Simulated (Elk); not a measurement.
**Band table of a virtual crystal with nuclear charges 48.40, 34.00**

```
cell (Å)
  0.0000 3.0703 3.0703
  3.0703 0.0000 3.0703
  3.0703 3.0703 0.0000
atom  nuclear charge  fractional position
  1  48.40  0.0000 0.0000 0.0000
  2  34.00  0.2500 0.2500 0.2500
```

The cell is Materials Project entry mp-2691, used as a structure alone.

All numbers are PBE results (scalar-relativistic) from Elk 11.2.3 (with local patches), with a Γ-centred 9×9×9 k mesh, Fermi–Dirac smearing of 0.054 eV, R·Kmax = 7.5, lmax = 8, sphere radii Z=48.40 2.48, Se 2.29 bohr, no spin polarisation. Methods: all-electron APW+lo with Dirac cores.

This run: nuclear charge of Cd moved to 48.4.

Fractional nuclear charges stand for the mean of neighbouring elements (virtual-crystal approximation).

Elk's basis wasn't converged run by run.

Path points, in fractions of the reciprocal vectors: Γ (0.000, 0.000, 0.000), X (-0.500, -0.500, 0.000), U (-0.375, -0.375, 0.250), K (-0.375, 0.000, 0.375), L (0.000, 0.000, 0.500), W (-0.500, -0.250, 0.250). The distance column jumps between branches of the path. Levels in eV from the Fermi level; bands 9 to 22, counted from the lowest band of the run. The gap is zero.

```
# k(1/Å) point b9 b10 b11 b12 b13 b14 b15 b16 b17 b18 b19 b20 b21 b22
0.000 Γ -14.94 -12.19 -12.19 -12.19 -11.96 -11.96 -2.68 -2.68 -2.68 -2.37 3.06 3.06 3.06 6.75
0.146 - -14.92 -12.18 -12.18 -12.17 -11.96 -11.96 -3.44 -2.80 -2.80 -1.59 2.79 3.23 3.23 7.13
0.292 - -14.87 -12.16 -12.16 -12.11 -11.97 -11.95 -4.27 -3.08 -3.08 -0.67 2.23 3.69 3.69 6.23
0.439 - -14.80 -12.13 -12.13 -12.03 -11.95 -11.95 -5.04 -3.45 -3.45 0.13 1.64 4.37 4.37 5.41
0.585 - -14.72 -12.10 -12.10 -12.03 -11.94 -11.82 -5.72 -3.81 -3.81 0.65 1.14 5.13 5.16 5.16
0.731 - -14.66 -12.07 -12.07 -12.03 -11.93 -11.65 -6.29 -4.11 -4.11 0.71 0.89 5.44 6.02 6.02
0.877 - -14.62 -12.05 -12.05 -12.04 -11.93 -11.51 -6.67 -4.30 -4.30 0.50 0.84 6.03 6.82 6.82
1.023 X -14.61 -12.05 -12.04 -12.04 -11.93 -11.45 -6.81 -4.37 -4.37 0.42 0.82 6.35 7.20 7.20
1.144 - -14.61 -12.06 -12.04 -12.03 -11.93 -11.44 -6.80 -4.50 -4.34 0.56 0.98 6.18 6.93 6.97
1.264 - -14.61 -12.07 -12.05 -12.02 -11.94 -11.42 -6.76 -4.79 -4.23 0.72 1.57 5.84 6.36 6.37
1.385 U -14.61 -12.09 -12.06 -12.00 -11.94 -11.41 -6.71 -5.03 -4.07 0.86 2.31 5.55 5.74 5.74
2.012 K -14.61 -12.09 -12.06 -12.00 -11.94 -11.41 -6.71 -5.03 -4.07 0.86 2.31 5.55 5.74 5.74
2.147 - -14.63 -12.10 -12.08 -11.98 -11.96 -11.44 -6.65 -5.08 -3.84 0.98 2.84 4.72 5.09 6.19
2.283 - -14.66 -12.11 -12.10 -11.97 -11.96 -11.53 -6.50 -4.87 -3.57 0.95 3.04 3.95 4.55 7.26
2.419 - -14.70 -12.12 -12.12 -11.97 -11.97 -11.68 -6.19 -4.48 -3.31 0.69 3.20 3.40 4.12 6.78
2.554 - -14.75 -12.14 -12.13 -11.97 -11.97 -11.85 -5.70 -4.00 -3.07 0.24 2.86 3.61 3.77 6.56
2.690 - -14.82 -12.16 -12.15 -12.01 -11.97 -11.95 -5.04 -3.50 -2.90 -0.31 2.67 3.48 3.74 6.66
2.826 - -14.88 -12.17 -12.17 -12.11 -11.97 -11.96 -4.26 -3.07 -2.77 -0.96 2.72 3.26 3.53 7.08
2.961 - -14.92 -12.18 -12.18 -12.17 -11.96 -11.96 -3.41 -2.78 -2.71 -1.69 2.93 3.11 3.20 7.11
3.097 Γ -14.94 -12.19 -12.19 -12.19 -11.96 -11.96 -2.68 -2.68 -2.68 -2.37 3.06 3.06 3.06 6.75
3.245 - -14.92 -12.18 -12.18 -12.16 -11.96 -11.96 -3.51 -2.74 -2.74 -1.64 2.94 3.16 3.16 7.16
3.392 - -14.87 -12.17 -12.17 -12.09 -11.96 -11.96 -4.49 -2.88 -2.88 -0.97 2.87 3.38 3.38 7.41
3.540 - -14.80 -12.16 -12.16 -11.96 -11.96 -11.96 -5.41 -3.05 -3.05 -0.61 3.16 3.58 3.58 7.35
3.688 - -14.74 -12.14 -12.14 -11.96 -11.96 -11.80 -6.20 -3.22 -3.22 -0.53 3.65 3.65 3.79 7.08
3.835 - -14.70 -12.13 -12.13 -11.95 -11.95 -11.64 -6.75 -3.33 -3.33 -0.54 3.64 3.64 4.42 7.09
3.983 L -14.68 -12.13 -12.13 -11.95 -11.95 -11.58 -6.95 -3.37 -3.37 -0.56 3.62 3.62 4.67 7.25
4.104 - -14.68 -12.13 -12.13 -11.95 -11.95 -11.57 -6.93 -3.60 -3.42 -0.29 3.39 3.74 4.73 7.44
4.224 - -14.66 -12.12 -12.11 -11.96 -11.95 -11.53 -6.85 -4.10 -3.57 0.29 3.02 4.01 4.76 7.52
4.345 - -14.64 -12.11 -12.09 -11.97 -11.95 -11.48 -6.76 -4.57 -3.81 0.91 2.74 4.00 5.18 6.76
4.465 - -14.63 -12.10 -12.08 -11.98 -11.95 -11.43 -6.69 -4.87 -4.12 1.45 2.62 3.73 5.78 6.22
4.586 - -14.61 -12.09 -12.07 -11.99 -11.95 -11.39 -6.67 -4.92 -4.45 1.84 2.57 3.58 5.22 7.04
4.707 W -14.61 -12.08 -12.07 -11.99 -11.95 -11.38 -6.68 -4.79 -4.69 2.02 2.51 3.59 4.92 7.48
4.834 - -14.61 -12.08 -12.06 -12.00 -11.95 -11.39 -6.70 -4.73 -4.65 1.80 1.91 4.34 5.17 7.45
4.962 - -14.61 -12.06 -12.06 -12.01 -11.94 -11.41 -6.75 -4.59 -4.54 1.15 1.35 5.50 5.69 7.36
5.090 - -14.61 -12.06 -12.05 -12.03 -11.93 -11.44 -6.79 -4.43 -4.42 0.61 0.96 6.16 6.63 7.26
5.218 X -14.61 -12.05 -12.04 -12.04 -11.93 -11.45 -6.81 -4.37 -4.37 0.42 0.82 6.35 7.20 7.20
```

Cost: the Elk run behind this (2 atoms in its input) needed 44 s (wall time) on one thread of Arm Neoverse V1. The command was `OMP_NUM_THREADS=1 elk`. The host was shared with other jobs.
